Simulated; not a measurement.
# MoRh3: properties of a relaxed candidate, part 3 of 3

Aim: for this structure of MoRh3, compute bands, density of states and charges, tighten the relaxation, test it by its phonons and get its elastic tensor.

DFT PBE, scalar-relativistic, plane waves, PAW. Earlier steps stand in the parts before.

### 4 A run with other settings

Contents of input.yaml:

```yaml
crystal:
  lattice:
    - [5.4990633739, 0.0, 0.0]
    - [-2.749531687, 4.7623285788, 0.0]
    - [0.0, 0.0, 4.3732064521]
  atoms:
    - { symbol: Mo, position: [0.3333333333, 0.6666666667, 0.25] }
    - { symbol: Mo, position: [0.6666666667, 0.3333333333, 0.75] }
    - { symbol: Rh, position: [0.8329604703, 0.6659209407, 0.25] }
    - { symbol: Rh, position: [0.1670395297, 0.8329604703, 0.75] }
    - { symbol: Rh, position: [0.3340790593, 0.1670395297, 0.25] }
    - { symbol: Rh, position: [0.1670395297, 0.3340790593, 0.75] }
    - { symbol: Rh, position: [0.8329604703, 0.1670395297, 0.25] }
    - { symbol: Rh, position: [0.6659209407, 0.8329604703, 0.75] }
basis:
  ecutwfc: 420
kpoints:
  mp_grid: { grid: [12, 12, 8] }
hamiltonian:
  xc: pbe
scf:
  occupations: { method: fermi_dirac, width: 2.0 }
  max_iter: 50
output:
  forces: true
  eigenvalues: true
  stress: true
```

The run is started by

```
dft run input.yaml --threads 1 --pin off --max-ram 2560MiB --backend cpu --events-out ev --progress --plain --runs-dir out
```

The log of the run, shortened:

```text
Warning: RAYON_NUM_THREADS=1 ignored (pool sized by the plan → 1); use --threads N
band count auto-derived: 142 (N_el = 130.0; filled up to band 65; 78 by the electrons, moments and atoms)
[...]
Pseudopotentials: kind: paw
Pseudopotential: Mo, paw, valence charge 14, recommended cutoff 420 eV (normal), Mo.paw
Pseudopotential: Rh, paw, valence charge 17, recommended cutoff 420 eV (normal), Rh.paw
Functional definition: PBE
[...]
  atom   5  Rh    -0.34492829    -0.19914444     0.00000000
  atom   6  Rh     0.00000000    -0.39828888     0.00000000
  atom   7  Rh     0.34492829    -0.19914444     0.00000000
  atom   8  Rh     0.34492829     0.19914444     0.00000000
[...]
--- Stress (GPa, compression-positive) ---
       63.384044      -0.000000       0.000000
       -0.000000      63.384044       0.000000
        0.000000       0.000000      70.899139
  P = ⅓ Tr σ = 65.8891 GPa (658.891 kbar)
--- Band table (eV; the first three rows and the last of 95) ---
[...]
```

Wall time 1.7 min (1 thread of Arm Neoverse V2, shared host); peak memory 1.2 GiB.

### 5 Can this result be trusted?

The run converged and reported no error. It gives a pressure of 66 GPa, far from the sound run.

The suspect setting: scf.occupations.width is 2.0. The width is far wider than usual, so occupations near the Fermi level are blurred and the entropy term grows. A Fermi-Dirac width of 2 eV is an electron temperature of 23200 K.

To undo it: set scf.occupations.width to 0.15.

| run | ending | energy change | pressure (GPa) | gap (eV) | force (eV/Å) | cycles | time |
| --- | --- | --- | --- | --- | --- | --- | --- |
| step 3 | converged | 0 | 0.0 | 0.00 | 0.00 | 35 | 4.6 min |
| altered | converged | -727.3 meV/atom (σ→0) | 65.9 | 0.00 | 0.40 | 8 | 1.7 min |

Changing the smearing moves the energy by -727.3 meV/atom (σ→0 values), and the pressure goes from 0.0 to 65.9 GPa and the largest force goes from 0.00 to 0.40 eV/Å.

### 6 Zone-centre modes

Contents of input.yaml:

```yaml
crystal:
  lattice:
    - [5.4990633739, 0.0, 0.0]
    - [-2.749531687, 4.7623285788, 0.0]
    - [0.0, 0.0, 4.3732064521]
  atoms:
    - { symbol: Mo, position: [0.3333333333, 0.6666666667, 0.25] }
    - { symbol: Mo, position: [0.6666666667, 0.3333333333, 0.75] }
    - { symbol: Rh, position: [0.8329604703, 0.6659209407, 0.25] }
    - { symbol: Rh, position: [0.1670395297, 0.8329604703, 0.75] }
    - { symbol: Rh, position: [0.3340790593, 0.1670395297, 0.25] }
    - { symbol: Rh, position: [0.1670395297, 0.3340790593, 0.75] }
    - { symbol: Rh, position: [0.8329604703, 0.1670395297, 0.25] }
    - { symbol: Rh, position: [0.6659209407, 0.8329604703, 0.75] }
basis:
  ecutwfc: 420
kpoints:
  mp_grid: { grid: [12, 12, 8] }
hamiltonian:
  xc: pbe
scf:
  occupations: { method: fermi_dirac, width: 0.15 }
output:
  eigenvalues: true
phonons:
  method: dfpt
  eigenvectors: true
```

The run is started by

```
dft run input.yaml --threads 1 --pin off --max-ram 2560MiB --backend cpu --events-out ev --progress --plain --runs-dir out
```

The log of the run:

```text
Warning: RAYON_NUM_THREADS=1 ignored (pool sized by the plan → 1); use --threads N
band count auto-derived: 80 (N_el = 130.0; filled up to band 65; 78 by the electrons, moments and atoms)
zone centre: on kpoints.mp_grid the ground state, and the responses unless they are solved on pairs of k-points, stand on 215 of the mesh's 1152 k-points, reduced under 4 symmetry operations, with k and −k counted as one. Each operation leaves every solved displacement unchanged or reverses it
[... 9 set-up lines as earlier in the session ...]
Crystal: 8 atoms, lattice volume = 114.527 Å³
Basis set: ecut = 420 eV, 2253 PW (Γ), exchange–correlation on 80×80×60 points (8 copies of the dense FFT grid, shifted against one another)
Bands: 80, of which v1, the nominal top of the filled ones, is band 65 counted from 1 (64 counted from 0)
[... 1 set-up line as earlier in the session ...]
k-points: 215 of 1152 (irreducible under 4 space group operations, time reversal used)
[... 8 set-up lines as earlier in the session ...]
SCF iter   1: F=—  HF=-48331.678641 eV  |F-HF|=—  |Δ(HF+E_count)|=         —  Δρ=6.62e-3  dr2=1.60e-2  ethr=1.77e-3  ⟨swp⟩=5.1  Hψ=55223  notcnv=0  defer=29
preconditioner: auto → Kerker (q_TF=auto, 2.787 Å⁻¹)  [metal: Δε(μ)=0.007 eV  Ē_g=5.673 eV  σ=0.150 eV  W_gap=0.01  n_scr=44 (ndim 8)  ℏωp=28.2 eV  f_vac=0.000  D(μ)=6.66/eV (n_scr^D=70)]
SCF iter   2: F=—  HF=-48331.688295 eV  |F-HF|=—  |Δ(HF+E_count)|=   9.65e-3  Δρ=3.74e-3  dr2=5.33e-3  ethr=1.23e-5  ⟨swp⟩=2.0  Hψ=24381  notcnv=0  defer=29
SCF iter   3: F=—  HF=-48331.690730 eV  |F-HF|=—  |Δ(HF+E_count)|=   2.43e-3  Δρ=4.51e-4  dr2=1.79e-4  ethr=4.10e-6  ⟨swp⟩=2.2  Hψ=24538  notcnv=0  defer=29
SCF iter   4: F=—  HF=-48331.690738 eV  |F-HF|=—  |Δ(HF+E_count)|=   8.50e-6  Δρ=1.36e-4  dr2=1.11e-5  ethr=1.37e-7  ⟨swp⟩=1.1  Hψ=17587  notcnv=0  defer=29
SCF iter   5: F=—  HF=-48331.690740 eV  |F-HF|=—  |Δ(HF+E_count)|=   1.54e-6  Δρ=2.93e-5  dr2=6.71e-7  ethr=8.54e-9  ⟨swp⟩=2.2  Hψ=24249  notcnv=0  defer=29
SCF iter   6: F=—  HF=-48331.690740 eV  |F-HF|=—  |Δ(HF+E_count)|=   3.10e-8  Δρ=6.48e-6  dr2=4.04e-8  ethr=5.16e-10  ⟨swp⟩=2.5  Hψ=24845  notcnv=0  defer=29
SCF iter   7: F=—  HF=-48331.690740 eV  |F-HF|=—  |Δ(HF+E_count)|=  6.26e-10  Δρ=2.45e-6  dr2=3.04e-9  ethr=3.11e-11  ⟨swp⟩=2.2  Hψ=24184  notcnv=0  defer=29
SCF iter   8: F=—  HF=-48331.690740 eV  |F-HF|=—  |Δ(HF+E_count)|=  2.91e-10  Δρ=5.16e-7  dr2=1.46e-10  ethr=2.34e-12  ⟨swp⟩=2.7  Hψ=31737  notcnv=0  defer=29
SCF iter   9: F=—  HF=-48331.690740 eV  |F-HF|=—  |Δ(HF+E_count)|=    0.00e0  Δρ=1.87e-7  dr2=1.60e-11  ethr=1.00e-12  ⟨swp⟩=1.0  Hψ=17156  notcnv=0  defer=29
SCF iter  10: F=-48331.690740 eV  HF=-48331.690740 eV  |F-HF|=0.00e0  |Δ(HF+E_count)|=  7.28e-12  Δρ=3.98e-8  dr2=1.51e-12  ethr=1.00e-12  ⟨swp⟩=5.9  Hψ=65753  notcnv=0
SCF 1 converged in 10 iterations: F = -48331.690740 eV  dr2 = 1.51e-12
DFPT response loops at Γ: preconditioner auto → Kerker (q_TF=auto, 2.787 Å⁻¹) (partly filled bands, converged f_vac=0.000); β = 1.00, the filter's whole step (`scf.mixing.beta` (0.50) is not read by the response loops under this deck's `scf.mixing.preconditioner`; to damp them name `kerker` or `kerker_dos`, under which they read `scf.mixing.beta`, and type it under 1.00, their step now; both keys bind the ground state too); Broyden in place of MSR1
the run's response loops start from zero, take more passes and end by a threshold: the memory limit or budget leaves too little room for the subspace of the ground state's own states beside the solves, or none could be made (phonons.method)
```

Run time: 26 min. Hardware: 1 thread of Arm Neoverse V2, shared host.

It was stopped at the time limit.

### 7 Elastic constants, atoms relaxed

Changes to input.yaml since step 6:

```diff
@@ -23,5 +23,8 @@
 output:
+  forces: true
+  stress: true
   eigenvalues: true
-phonons:
-  method: dfpt
-  eigenvectors: true
+elastic:
+  mode: relaxed_ion
+  amplitude: 0.005
+  stencil: two_point
```

The run is started by

```
dft run input.yaml --threads 1 --pin off --max-ram 2560MiB --backend cpu --events-out ev --progress --plain --runs-dir out
```

The log of the run:

```text
Warning: RAYON_NUM_THREADS=1 ignored (pool sized by the plan → 1); use --threads N
band count auto-derived: 82 (N_el = 130.0; filled up to band 65; 78 by the electrons, moments and atoms)
[... 9 set-up lines as earlier in the session ...]
Crystal: 8 atoms, lattice volume = 114.527 Å³
Basis set: ecut = 420 eV, 2253 PW (Γ), exchange–correlation on 80×80×60 points (8 copies of the dense FFT grid, shifted against one another)
Bands: 82, of which v1, the nominal top of the filled ones, is band 65 counted from 1 (64 counted from 0)
[... 2 set-up lines as earlier in the session ...]
k-points: 95 of 1152
[... 8 set-up lines as earlier in the session ...]
SCF iter   1: F=—  HF=-48331.677917 eV  |F-HF|=—  |Δ(HF+E_count)|=         —  Δρ=6.61e-3  dr2=1.59e-2  ethr=1.77e-3  ⟨swp⟩=5.1  Hψ=25743  notcnv=0  defer=46
preconditioner: auto → Kerker (q_TF=auto, 2.787 Å⁻¹)  [metal: Δε(μ)=0.007 eV  Ē_g=6.532 eV  σ=0.150 eV  W_gap=0.01  n_scr=44 (ndim 8)  ℏωp=28.2 eV  f_vac=0.000  D(μ)=6.66/eV (n_scr^D=70)]
SCF iter   2: F=—  HF=-48331.688281 eV  |F-HF|=—  |Δ(HF+E_count)|=   1.04e-2  Δρ=3.75e-3  dr2=5.37e-3  ethr=1.22e-5  ⟨swp⟩=2.0  Hψ=11202  notcnv=0  defer=46
SCF iter   3: F=—  HF=-48331.690720 eV  |F-HF|=—  |Δ(HF+E_count)|=   2.44e-3  Δρ=4.55e-4  dr2=1.87e-4  ethr=4.13e-6  ⟨swp⟩=2.3  Hψ=10967  notcnv=0  defer=46
SCF iter   4: F=—  HF=-48331.690728 eV  |F-HF|=—  |Δ(HF+E_count)|=   7.89e-6  Δρ=1.44e-4  dr2=1.31e-5  ethr=1.44e-7  ⟨swp⟩=1.1  Hψ=7832  notcnv=0  defer=46
SCF iter   5: F=—  HF=-48331.690740 eV  |F-HF|=—  |Δ(HF+E_count)|=   1.19e-5  Δρ=2.94e-5  dr2=6.47e-7  ethr=1.01e-8  ⟨swp⟩=2.3  Hψ=10828  notcnv=0  defer=46
SCF iter   6: F=—  HF=-48331.690740 eV  |F-HF|=—  |Δ(HF+E_count)|=   4.49e-7  Δρ=6.74e-6  dr2=4.41e-8  ethr=4.98e-10  ⟨swp⟩=2.5  Hψ=12010  notcnv=0  defer=46
SCF iter   7: F=—  HF=-48331.690740 eV  |F-HF|=—  |Δ(HF+E_count)|=   1.12e-9  Δρ=2.46e-6  dr2=3.37e-9  ethr=3.39e-11  ⟨swp⟩=2.3  Hψ=10708  notcnv=0  defer=46
SCF iter   8: F=—  HF=-48331.690740 eV  |F-HF|=—  |Δ(HF+E_count)|=  4.15e-10  Δρ=4.65e-7  dr2=1.13e-10  ethr=2.59e-12  ⟨swp⟩=2.8  Hψ=13665  notcnv=0  defer=46
SCF iter   9: F=—  HF=-48331.690740 eV  |F-HF|=—  |Δ(HF+E_count)|=  3.64e-11  Δρ=1.79e-7  dr2=1.40e-11  ethr=8.72e-14 (applied; sched 1.00e-12)  ⟨swp⟩=2.5  Hψ=11566  notcnv=0  defer=79
SCF iter  10: F=—  HF=-48331.690740 eV  |F-HF|=—  |Δ(HF+E_count)|=  2.18e-11  Δρ=3.80e-8  dr2=1.17e-12  ethr=1.08e-14 (applied; sched 1.00e-12)  ⟨swp⟩=2.7  Hψ=13559  notcnv=0  defer=94
SCF iter  11: F=-48331.690740 eV  HF=-48331.690740 eV  |F-HF|=0.00e0  |Δ(HF+E_count)|=    0.00e0  Δρ=1.25e-8  dr2=9.75e-14  ethr=1.00e-12  ⟨swp⟩=7.4  Hψ=26010  notcnv=0
SCF 1 converged in 11 iterations: F = -48331.690740 eV  dr2 = 9.75e-14
relax step   1: F+E_penalty+E_count = -48331.69073979 eV  Δ(F+E_penalty+E_count) = +0.000e0 eV  max|allowed force component| = 1.446e-4 eV/Å  Δτ_max = 0.0000 Å  (11 SCF iters, accepted)
[... 2 set-up lines as earlier in the session ...]
iter 1 solved again at ethr=2.73e-7 eV; its pass at ethr=3.10e-3 eV (dr2=3.55e-4 eV) is discarded
SCF iter   1: F=—  HF=-48331.690736 eV  |F-HF|=—  |Δ(HF+E_count)|=         —  Δρ=1.27e-4  dr2=4.02e-5  ethr=2.73e-7  ⟨swp⟩=3.0  Hψ=43471  notcnv=0
preconditioner: auto → Kerker (q_TF=auto, 2.787 Å⁻¹)  [metal: Δε(μ)=0.005 eV  Ē_g=6.539 eV  σ=0.150 eV  W_gap=0.01  n_scr=44 (ndim 8)  ℏωp=28.2 eV  f_vac=0.000  D(μ)=6.64/eV (n_scr^D=70)]
SCF iter   2: F=—  HF=-48331.690743 eV  |F-HF|=—  |Δ(HF+E_count)|=   7.24e-6  Δρ=5.78e-5  dr2=1.28e-5  ethr=3.09e-8  ⟨swp⟩=1.0  Hψ=7790  notcnv=0
SCF iter   3: F=—  HF=-48331.690740 eV  |F-HF|=—  |Δ(HF+E_count)|=   3.34e-6  Δρ=2.43e-5  dr2=4.58e-7  ethr=9.82e-9  ⟨swp⟩=2.0  Hψ=10771  notcnv=0
SCF iter   4: F=—  HF=-48331.690740 eV  |F-HF|=—  |Δ(HF+E_count)|=   9.96e-8  Δρ=7.54e-6  dr2=4.95e-8  ethr=3.52e-10  ⟨swp⟩=2.4  Hψ=12270  notcnv=0
SCF iter   5: F=—  HF=-48331.690740 eV  |F-HF|=—  |Δ(HF+E_count)|=   2.04e-9  Δρ=1.89e-6  dr2=3.98e-9  ethr=3.81e-11  ⟨swp⟩=2.3  Hψ=10350  notcnv=0
SCF iter   6: F=—  HF=-48331.690740 eV  |F-HF|=—  |Δ(HF+E_count)|=  4.87e-10  Δρ=6.09e-7  dr2=2.38e-10  ethr=3.06e-12  ⟨swp⟩=2.0  Hψ=10908  notcnv=0
SCF iter   7: F=—  HF=-48331.690740 eV  |F-HF|=—  |Δ(HF+E_count)|=  3.64e-11  Δρ=6.83e-8  dr2=4.85e-12  ethr=1.83e-13 (applied; sched 1.00e-12)  ⟨swp⟩=2.3  Hψ=11435  notcnv=0
SCF iter   8: F=—  HF=-48331.690740 eV  |F-HF|=—  |Δ(HF+E_count)|=  1.46e-11  Δρ=1.72e-8  dr2=2.91e-13  ethr=3.73e-15 (applied; sched 1.00e-12)  ⟨swp⟩=2.5  Hψ=12453  notcnv=0
SCF iter   9: F=-48331.690740 eV  HF=-48331.690740 eV  |F-HF|=7.28e-12  |Δ(HF+E_count)|=  1.46e-11  Δρ=4.07e-9  dr2=1.30e-14  ethr=1.00e-12  ⟨swp⟩=3.7  Hψ=21371  notcnv=0
SCF 2 converged in 9 iterations: F = -48331.690740 eV  dr2 = 1.30e-14
relax step   2: F+E_penalty+E_count = -48331.69073979 eV  Δ(F+E_penalty+E_count) = -2.583e-9 eV  max|allowed force component| = 6.099e-5 eV/Å  Δτ_max = 0.0000 Å  (9 SCF iters, accepted)
[... 1 set-up line as earlier in the session ...]
iter 1 solved again at ethr=1.00e-12 eV; its pass at ethr=3.10e-3 eV (dr2=1.01e-9 eV) is discarded
SCF iter   1: F=—  HF=-48331.690728 eV  |F-HF|=—  |Δ(HF+E_count)|=         —  Δρ=1.12e-6  dr2=3.64e-10  ethr=1.00e-12  ⟨swp⟩=2.0  Hψ=29533  notcnv=0
SCF iter   2: F=—  HF=-48331.690740 eV  |F-HF|=—  |Δ(HF+E_count)|=   1.19e-5  Δρ=5.82e-7  dr2=3.75e-10  ethr=2.80e-13 (applied; sched 1.00e-12)  ⟨swp⟩=3.0  Hψ=18776  notcnv=0
SCF iter   3: F=—  HF=-48331.690740 eV  |F-HF|=—  |Δ(HF+E_count)|=  7.28e-12  Δρ=4.20e-7  dr2=2.14e-10  ethr=2.89e-13 (applied; sched 1.00e-12)  ⟨swp⟩=1.0  Hψ=7696  notcnv=0
SCF iter   4: F=—  HF=-48331.690740 eV  |F-HF|=—  |Δ(HF+E_count)|=  1.46e-11  Δρ=1.60e-7  dr2=1.17e-11  ethr=1.65e-13 (applied; sched 1.00e-12)  ⟨swp⟩=1.1  Hψ=7706  notcnv=0
SCF iter   5: F=—  HF=-48331.690740 eV  |F-HF|=—  |Δ(HF+E_count)|=  7.28e-12  Δρ=8.73e-8  dr2=3.35e-12  ethr=8.97e-15 (applied; sched 1.00e-12)  ⟨swp⟩=1.0  Hψ=7697  notcnv=0
SCF iter   6: F=—  HF=-48331.690740 eV  |F-HF|=—  |Δ(HF+E_count)|=    0.00e0  Δρ=4.59e-8  dr2=1.07e-12  ethr=2.57e-15 (applied; sched 1.00e-12)  ⟨swp⟩=1.0  Hψ=7696  notcnv=0
SCF iter   7: F=—  HF=-48331.690740 eV  |F-HF|=—  |Δ(HF+E_count)|=  7.28e-12  Δρ=2.15e-8  dr2=2.30e-13  ethr=8.26e-16 (applied; sched 1.00e-12)  ⟨swp⟩=1.0  Hψ=7696  notcnv=0
iter 8 did not close the SCF: its close was put off for the readings that it lacked (scf_convergence_deferred on its scf_iter line)
SCF iter   8: F=-48331.690740 eV  HF=-48331.690740 eV  |F-HF|=7.28e-12  |Δ(HF+E_count)|=    0.00e0  Δρ=2.64e-9  dr2=5.73e-15  ethr=1.77e-16 (applied; sched 1.00e-12)  ⟨swp⟩=1.0  Hψ=7699  notcnv=0
iter 9 did not close the SCF: its close was put off for the readings that it lacked (scf_convergence_deferred on its scf_iter line)
SCF iter   9: F=-48331.690740 eV  HF=-48331.690740 eV  |F-HF|=0.00e0  |Δ(HF+E_count)|=  7.28e-12  Δρ=2.01e-9  dr2=2.47e-15  ethr=7.69e-17 (applied; sched 1.00e-12)  ⟨swp⟩=1.0  Hψ=7696  notcnv=0
iter 10 did not close the SCF: its close was put off for the readings that it lacked (scf_convergence_deferred on its scf_iter line)
SCF iter  10: F=-48331.690740 eV  HF=-48331.690740 eV  |F-HF|=7.28e-12  |Δ(HF+E_count)|=  1.46e-11  Δρ=1.41e-10  dr2=9.59e-18  ethr=7.69e-17 (applied; sched 1.00e-12)  ⟨swp⟩=1.0  Hψ=7696  notcnv=0
iter 11 did not close the SCF: its close was put off for the readings that it lacked (scf_convergence_deferred on its scf_iter line)
SCF iter  11: F=-48331.690740 eV  HF=-48331.690740 eV  |F-HF|=7.28e-12  |Δ(HF+E_count)|=  7.28e-12  Δρ=2.31e-11  dr2=5.17e-19  ethr=7.69e-17 (applied; sched 1.00e-12)  ⟨swp⟩=1.0  Hψ=7696  notcnv=0
SCF iter  12: F=-48331.690740 eV  HF=-48331.690740 eV  |F-HF|=0.00e0  |Δ(HF+E_count)|=  1.46e-11  Δρ=9.94e-12  dr2=1.39e-19  ethr=1.00e-12  ⟨swp⟩=1.0  Hψ=15866  notcnv=0
SCF 3 converged in 12 iterations: F = -48331.690740 eV  dr2 = 1.39e-19
relax step   3: F+E_penalty+E_count = -48331.69073980 eV  Δ(F+E_penalty+E_count) = -5.748e-10 eV  max|allowed force component| = 1.012e-9 eV/Å  Δτ_max = 0.0000 Å  (12 SCF iters, accepted)
[... 40 lines left out ...]
relax step   1: F+E_penalty+E_count = -48331.68654883 eV  Δ(F+E_penalty+E_count) = +0.000e0 eV  max|allowed force component| = 1.829e-2 eV/Å  Δτ_max = 0.0000 Å  (12 SCF iters, accepted)
[... 12 lines left out ...]
relax step   2: F+E_penalty+E_count = -48331.68663154 eV  Δ(F+E_penalty+E_count) = -8.271e-5 eV  max|allowed force component| = 6.011e-3 eV/Å  Δτ_max = 0.0021 Å  (9 SCF iters, accepted)
[... 9 lines left out ...]
relax step   3: F+E_penalty+E_count = -48331.68663956 eV  Δ(F+E_penalty+E_count) = -8.024e-6 eV  max|allowed force component| = 1.359e-3 eV/Å  Δτ_max = 0.0005 Å  (8 SCF iters, accepted)
[... 8 lines left out ...]
relax step   4: F+E_penalty+E_count = -48331.68663982 eV  Δ(F+E_penalty+E_count) = -2.533e-7 eV  max|allowed force component| = 5.308e-4 eV/Å  Δτ_max = 0.0001 Å  (7 SCF iters, accepted)
SCF iter   1: F=—  HF=-48331.686627 eV  |F-HF|=—  |Δ(HF+E_count)|=         —  Δρ=6.78e-6  dr2=4.60e-8  ethr=3.48e-10  ⟨swp⟩=5.7  Hψ=73431  notcnv=0
SCF iter   2: F=—  HF=-48331.686640 eV  |F-HF|=—  |Δ(HF+E_count)|=   1.24e-5  Δρ=4.03e-6  dr2=1.91e-8  ethr=3.53e-11  ⟨swp⟩=2.3  Hψ=33028  notcnv=0
SCF iter   3: F=—  HF=-48331.686640 eV  |F-HF|=—  |Δ(HF+E_count)|=   3.05e-9  Δρ=1.01e-6  dr2=8.33e-10  ethr=1.47e-11  ⟨swp⟩=2.0  Hψ=24140  notcnv=0
SCF iter   4: F=—  HF=-48331.686640 eV  |F-HF|=—  |Δ(HF+E_count)|=  8.00e-11  Δρ=3.25e-7  dr2=1.05e-10  ethr=6.40e-13 (applied; sched 1.00e-12)  ⟨swp⟩=1.1  Hψ=17504  notcnv=0  defer=1
SCF iter   5: F=—  HF=-48331.686640 eV  |F-HF|=—  |Δ(HF+E_count)|=  1.46e-11  Δρ=9.08e-8  dr2=7.17e-12  ethr=8.09e-14 (applied; sched 1.00e-12)  ⟨swp⟩=2.6  Hψ=29082  notcnv=0  defer=226
SCF iter   6: F=—  HF=-48331.686640 eV  |F-HF|=—  |Δ(HF+E_count)|=  1.46e-11  Δρ=3.02e-8  dr2=6.76e-13  ethr=5.51e-15 (applied; sched 1.00e-12)  ⟨swp⟩=2.3  Hψ=23990  notcnv=0  defer=227
iter 7 did not close the SCF: its close was put off for the readings that it lacked (scf_convergence_deferred on its scf_iter line)
SCF iter   7: F=-48331.686640 eV  HF=-48331.686640 eV  |F-HF|=0.00e0  |Δ(HF+E_count)|=  7.28e-12  Δρ=6.43e-9  dr2=2.48e-14  ethr=5.20e-16 (applied; sched 1.00e-12)  ⟨swp⟩=2.5  Hψ=25386  notcnv=0  defer=227
iter 8 did not close the SCF: its close was put off for the readings that it lacked (scf_convergence_deferred on its scf_iter line)
SCF iter   8: F=-48331.686640 eV  HF=-48331.686640 eV  |F-HF|=0.00e0  |Δ(HF+E_count)|=    0.00e0  Δρ=1.78e-9  dr2=2.36e-15  ethr=7.69e-17 (applied; sched 1.00e-12)  ⟨swp⟩=1.0  Hψ=17403  notcnv=0  defer=227
iter 9 did not close the SCF: its close was put off for the readings that it lacked (scf_convergence_deferred on its scf_iter line)
SCF iter   9: F=-48331.686640 eV  HF=-48331.686640 eV  |F-HF|=7.28e-12  |Δ(HF+E_count)|=  7.28e-12  Δρ=6.16e-10  dr2=1.73e-16  ethr=7.69e-17 (applied; sched 1.00e-12)  ⟨swp⟩=1.0  Hψ=17403  notcnv=0  defer=227
iter 10 did not close the SCF: its close was put off for the readings that it lacked (scf_convergence_deferred on its scf_iter line)
SCF iter  10: F=-48331.686640 eV  HF=-48331.686640 eV  |F-HF|=0.00e0  |Δ(HF+E_count)|=  7.28e-12  Δρ=1.41e-10  dr2=1.31e-17  ethr=7.69e-17 (applied; sched 1.00e-12)  ⟨swp⟩=1.0  Hψ=17403  notcnv=0  defer=227
SCF iter  11: F=-48331.686640 eV  HF=-48331.686640 eV  |F-HF|=0.00e0  |Δ(HF+E_count)|=  1.46e-11  Δρ=4.00e-11  dr2=6.45e-19  ethr=1.00e-12  ⟨swp⟩=1.0  Hψ=35893  notcnv=0
SCF 9 converged in 11 iterations: F = -48331.686640 eV  dr2 = 6.45e-19
relax step   5: F+E_penalty+E_count = -48331.68663987 eV  Δ(F+E_penalty+E_count) = -4.853e-8 eV  max|allowed force component| = 3.522e-5 eV/Å  Δτ_max = 0.0001 Å  (11 SCF iters, accepted)
iter 1 solved again at ethr=1.00e-12 eV; its pass at ethr=3.10e-3 eV (dr2=5.17e-10 eV) is discarded
SCF iter   1: F=—  HF=-48331.686627 eV  |F-HF|=—  |Δ(HF+E_count)|=         —  Δρ=1.04e-6  dr2=5.48e-10  ethr=1.00e-12  ⟨swp⟩=2.0  Hψ=67170  notcnv=0
```

Run time: 16 min. Hardware: 1 thread of Arm Neoverse V2, shared host.

It was stopped at the time limit.

### 8 Summary of results

What follows sums up all 3 parts.

| quantity | value |
| --- | --- |
| gap | none (metal) |
| states at the Fermi level | 7.37 per eV per cell |
| Bader charges | Mo +0.96, Rh -0.32 e |

It comes out metallic. Of the projected weight within 0.25 eV of the Fermi level, the largest part is Rh 4d (76 %). Bader charges go up to 1.0 e.
